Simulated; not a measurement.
# YNi2B2C (I4/mmm): how the settings move a single-point run

Aim: see which settings change the result for YNi2B2C (I4/mmm), by how much, and at what cost.

Computed with an electronic-structure code (reference: DFT PBE, spin-orbit coupling, plane waves, PAW, unless a step's input says otherwise).

2 further runs of the same task are left out: 1 that didn't finish, 1 set aside as unsound or not needed. Runs told in other sessions of the task aren't counted.

## Step 1: The structure to begin with

Symmetry: I4/mmm, No. 139, tetragonal system. The conventional cell has a = 3.542 Å, b = 3.542 Å, c = 10.421 Å, α = 90.00°, β = 90.00°, γ = 90.00°. B (site symmetry 4mm) is surrounded by 1 C at 1.50 Å and 4 Ni at 2.09 Å. C (site symmetry 4/mmm) has 2 B at 1.50 Å in its first shell of neighbours. Around Ni (site symmetry -4m2) lie 4 B at 2.09 Å. Y (site symmetry 4/mmm) is surrounded by 4 C at 2.50 Å.

Structure file:

```
CELL_PARAMETERS angstrom
-1.77076 1.77076 5.21026
1.77076 -1.77076 5.21026
1.77076 1.77076 -5.21026
ATOMIC_POSITIONS crystal
B 0.14352 0.14352 0.00000
B 0.85648 0.85648 0.00000
C 0.00000 0.00000 0.00000
Ni 0.75000 0.25000 0.50000
Ni 0.25000 0.75000 0.50000
Y 0.50000 0.50000 0.00000
```

## Step 2: Baseline

File input.yaml:

```yaml
crystal:
  lattice:
    - [-1.7707561431, 1.7707561431, 5.2102613563]
    - [1.7707561431, -1.7707561431, 5.2102613563]
    - [1.7707561431, 1.7707561431, -5.2102613563]
  atoms:
    - { symbol: B, position: [0.1435162621, 0.1435162621, 0.0] }
    - { symbol: B, position: [0.8564837379, 0.8564837379, 0.0] }
    - { symbol: C, position: [0.0, 0.0, 0.0] }
    - { symbol: Ni, position: [0.75, 0.25, 0.5], spin: 0.05, spin_axis: [0.0, 0.0, 1.0] }
    - { symbol: Ni, position: [0.25, 0.75, 0.5], spin: 0.05, spin_axis: [0.0, 0.0, 1.0] }
    - { symbol: "Y", position: [0.5, 0.5, 0.0] }
basis:
  ecutwfc: 420
  ecutrho_ratio: 4
kpoints:
  mp_grid: { grid: [12, 12, 12] }
  band_path:
    path:
      - [[0.0, 0.0, 0.0], [0.0, 0.0, 0.5], [0.25, 0.25, 0.25], [0.0, 0.5, 0.0], [0.0, 0.0, 0.0], [0.5, 0.5, -0.5], [0.2788761, 0.7211239, -0.2788761]]
      - [[-0.2788761, 0.2788761, 0.2788761], [0.0, 0.0, 0.0]]
      - [[0.0, 0.0, 0.5], [-0.0577522, 0.0577522, 0.5]]
      - [[0.5, 0.5, -0.0577522], [0.5, 0.5, -0.5]]
    npoints: 10
hamiltonian:
  xc: pbe
scf:
  occupations: { method: gaussian, width: 0.05 }
  lower_state_search: "off"
  n_extra_bands: 43
output:
  forces: true
  stress: true
  eigenvalues: true
  populations: true
  dos: { projected: true, de: 0.02, nscf_kmesh: { grid: [18, 18, 18] } }
  bader: false
  write_density: true
  write_potential: true
  elf: true
  volumetric_format: npy
magnetization:
  noncollinear: true
  spin_orbit: true
checkpoint:
  read: start.run
  write: ck
  compress: false
  write_wavefunctions: false
  write_every: 100000
```

The run is started by

```
$ dft run input.yaml --threads 4 --pin off --max-ram 7168MiB --backend cpu --events-out ev --progress --plain --runs-dir out
```

## Step 3: Variant: ecutwfc 400 eV, ecutrho_ratio 9, preconditioner none, lower_state_search left out

File input.yaml:

```yaml
crystal:
  lattice:
    - [-1.7707561431, 1.7707561431, 5.2102613563]
    - [1.7707561431, -1.7707561431, 5.2102613563]
    - [1.7707561431, 1.7707561431, -5.2102613563]
  atoms:
    - { symbol: B, position: [0.1435162621, 0.1435162621, 0.0] }
    - { symbol: B, position: [0.8564837379, 0.8564837379, 0.0] }
    - { symbol: C, position: [0.0, 0.0, 0.0] }
    - { symbol: Ni, position: [0.75, 0.25, 0.5], spin: 0.8, spin_axis: [0.0, 0.0, 1.0] }
    - { symbol: Ni, position: [0.25, 0.75, 0.5], spin: 0.8, spin_axis: [0.0, 0.0, 1.0] }
    - { symbol: "Y", position: [0.5, 0.5, 0.0] }
basis:
  ecutwfc: "400 eV"
  ecutrho_ratio: 9
kpoints:
  mp_grid: { grid: [12, 12, 12] }
hamiltonian:
  xc: pbe
scf:
  occupations: { method: gaussian, width: 0.05 }
  mixing: { preconditioner: none }
output:
  forces: true
  stress: true
magnetization:
  noncollinear: true
  spin_orbit: true
```

## Step 4: Changing settings: occupations.width 0.15

File input.yaml:

```yaml
crystal:
  lattice:
    - [-1.7707561431, 1.7707561431, 5.2102613563]
    - [1.7707561431, -1.7707561431, 5.2102613563]
    - [1.7707561431, 1.7707561431, -5.2102613563]
  atoms:
    - { symbol: B, position: [0.1435162621, 0.1435162621, 0.0] }
    - { symbol: B, position: [0.8564837379, 0.8564837379, 0.0] }
    - { symbol: C, position: [0.0, 0.0, 0.0] }
    - { symbol: Ni, position: [0.75, 0.25, 0.5], spin: 0.8, spin_axis: [0.0, 0.0, 1.0] }
    - { symbol: Ni, position: [0.25, 0.75, 0.5], spin: 0.8, spin_axis: [0.0, 0.0, 1.0] }
    - { symbol: "Y", position: [0.5, 0.5, 0.0] }
basis:
  ecutwfc: 420
  ecutrho_ratio: 4
kpoints:
  mp_grid: { grid: [12, 12, 12] }
hamiltonian:
  xc: pbe
scf:
  occupations: { method: gaussian, width: 0.15 }
  lower_state_search: "off"
output:
  forces: true
  stress: true
  write_density: true
  write_potential: true
  elf: true
  volumetric_format: npy
magnetization:
  noncollinear: true
  spin_orbit: true
```

What does the calculation give? Wanted: for each run, ending; energy change; pressure; gap; force.

The runs gave:

| run | ending | energy change | pressure (GPa) | gap (eV) | force (eV/Å) | cycles | time |
| --- | --- | --- | --- | --- | --- | --- | --- |
| reference | converged | 0 | 0.0 | 0.00 | 0.00 | - | 8.7 min |
| 1: ecutwfc 400 eV, ecutrho_ratio 9, preconditioner none, lower_state_search left out | converged | +1.1 meV/atom | 0.0 | 0.00 | 0.00 | 21 | 2.5 min |
| 2: occupations.width 0.15 | converged | -0.2 meV/atom (σ→0) | 0.1 | 0.00 | 0.03 | 18 | 3.4 min |

Times don't compare one to one where runs were asked for different outputs or read a saved state (see the inputs); cycles may leave out searches for a lower state.

Residual by cycle in the longest SCF loop of each run; runs are numbered as in the table. The quantity is the density residual dr2, in eV.

| cycle | reference | run 1 | run 2 |
| --- | --- | --- | --- |
| 1 | 8.4e-10 | 11.6 | 11.6 |
| 3 | 3.0e-10 | 0.791 | 1.29 |
| 5 | - | 0.01 | 0.042 |
| 6 | - | 0.0089 | 0.00359 |
| 8 | - | 1.3e-4 | 0.00108 |
| 10 | - | 0.308 | 7.1e-5 |
| 12 | - | 5.2e-5 | 6.0e-4 |
| 14 | - | 1.6e-5 | 1.4e-7 |
| 16 | - | 2.4e-7 | 2.0e-8 |
| 17 | - | 2.0e-8 | 7.9e-9 |
| 19 | - | 2.1e-8 | - |
| 21 | - | 3.0e-10 | - |

What this shows: Run 1 ran under the cutoff that the potentials recommend, as the log warns, so basis error is mixed into its values.

Run times: 4 timed runs behind this (inputs of 6 atoms; 1 unconverged or failed) lasted 2.5 to 8.7 min of wall time each, on 4 threads of Arm Neoverse V1. The hosts were shared, so the times are rough. The program was a development build.
